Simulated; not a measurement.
# CuSe2 (Pnnm): zero-pressure volume and bulk modulus with LDA

The task here is to estimate one member of a computed series from the others.

Program: an electronic-structure code. Level of theory: DFT LDA, scalar-relativistic, plane waves, PAW. These are calculated values, not measurements.

1 further run of the same task is left out (set aside as unsound or not needed). Runs told in other sessions of the task aren't counted.

## The starting structure

Symmetry: Pnnm, No. 58, orthorhombic system. The conventional cell has a = 4.996 Å, b = 6.173 Å, c = 3.781 Å, α = 90.00°, β = 90.00°, γ = 90.00°. Cu (site symmetry 2/m) is surrounded by 6 Se at 2.55 to 2.56 Å. Se (site symmetry m) is surrounded by 1 Se at 2.37 Å and 3 Cu at 2.55 to 2.56 Å.

As a file:

```
CELL_PARAMETERS angstrom
4.99572 0.00000 0.00000
0.00000 6.17279 0.00000
0.00000 0.00000 3.78094
ATOMIC_POSITIONS crystal
Cu 0.00000 0.00000 0.00000
Cu 0.50000 0.50000 0.50000
Se 0.18961 0.38449 0.00000
Se 0.81039 0.61551 0.00000
Se 0.68961 0.11551 0.50000
Se 0.31039 0.88449 0.50000
```

An earlier run on this cell at PBE gave 2.04 GPa at 19.432 Å³/atom (6×4×6 mesh), metallic, no moment left.

Set-up of the first run:

Input file input.yaml:

```yaml
crystal:
  lattice:
    - [4.9957248982, 0.0, 0.0]
    - [0.0, 6.1727893693, 0.0]
    - [0.0, 0.0, 3.7809382223]
  atoms:
    - { symbol: Cu, position: [0.0, 0.0, 0.0], spin: 0.05 }
    - { symbol: Cu, position: [0.5, 0.5, 0.5], spin: 0.05 }
    - { symbol: Se, position: [0.1896091876, 0.3844940268, 0.0] }
    - { symbol: Se, position: [0.8103908124, 0.6155059732, 0.0] }
    - { symbol: Se, position: [0.6896091876, 0.1155059732, 0.5] }
    - { symbol: Se, position: [0.3103908124, 0.8844940268, 0.5] }
basis:
  ecutwfc: 420
  ecutrho_ratio: 4
kpoints:
  mp_grid: { grid: [6, 4, 6] }
hamiltonian:
  xc: lda
scf:
  occupations: { method: gaussian, width: 0.05 }
output:
  forces: true
  stress: true
  eigenvalues: true
  populations: true
magnetization:
  spin_polarized: true
relax:
  f_tol: 0.02
  max_steps: 40
  cell: { stress_tol: 0.2, fix: [volume] }
checkpoint:
  read: start.run
  write: ck
  compress: false
  write_wavefunctions: false
  write_every: 100000
```

start.run holds the state of a PBE run on this cell.

Launch:

```
dft run input.yaml --threads 4 --pin off --max-ram 8192MiB --backend cpu --events-out ev --progress --plain --runs-dir out
```

Steps of the session up to this table: At the given cell; Stepping to 18.820 Å³/atom; Stepping to 18.250 Å³/atom; Stepping to 18.276 Å³/atom; Volume × 0.98 of the new zero; Volume × 1.02 of the new zero; Volume × 0.96 of the new zero; Volume × 1.04 of the new zero.

One table of the session follows, with a row left open; its other results are not shown here.

It belongs to the step «Energy and pressure against volume». 

| volume (Å³/atom) | energy (meV/atom) | pressure (GPa) |
| --- | --- | --- |
| 17.545 | 8.42 | 3.91 |
| 17.910 | 1.94 | 1.81 |
| 18.276 | 0.00 | -0.05 |
| 18.641 | ? | ? |
| 19.007 | 7.76 | -3.20 |

Estimate the missing values for volume (Å³/atom) = 18.641.

Worked estimate for «energy (meV/atom)». A straight line through the neighbours (18.276, 0.00) and (19.007, 7.76) gives 0.00 + (7.76 − 0.00) × (18.641 − 18.276) / (19.007 − 18.276) = 3.87; a parabola fitted to 3 rows on both sides gives 1.94.

**Answer.** energy (meV/atom): 2.09; pressure (GPa): -1.73. In «energy (meV/atom)» the line misses by +1.78 and the parabola by -0.15.

To keep in mind: Warnings in the runs' records: seeded moment not kept.

Wall times with 6 atoms in the input, where recorded: LDA fixed-volume relaxation (8 runs), 33 to 44 s each; PBE fixed-volume relaxation, 41 s. They ran on 4 threads of Arm Neoverse V2. The times give a sense of scale, and aren't a controlled comparison. The hosts were shared, so the times are rough. The program was a development build.
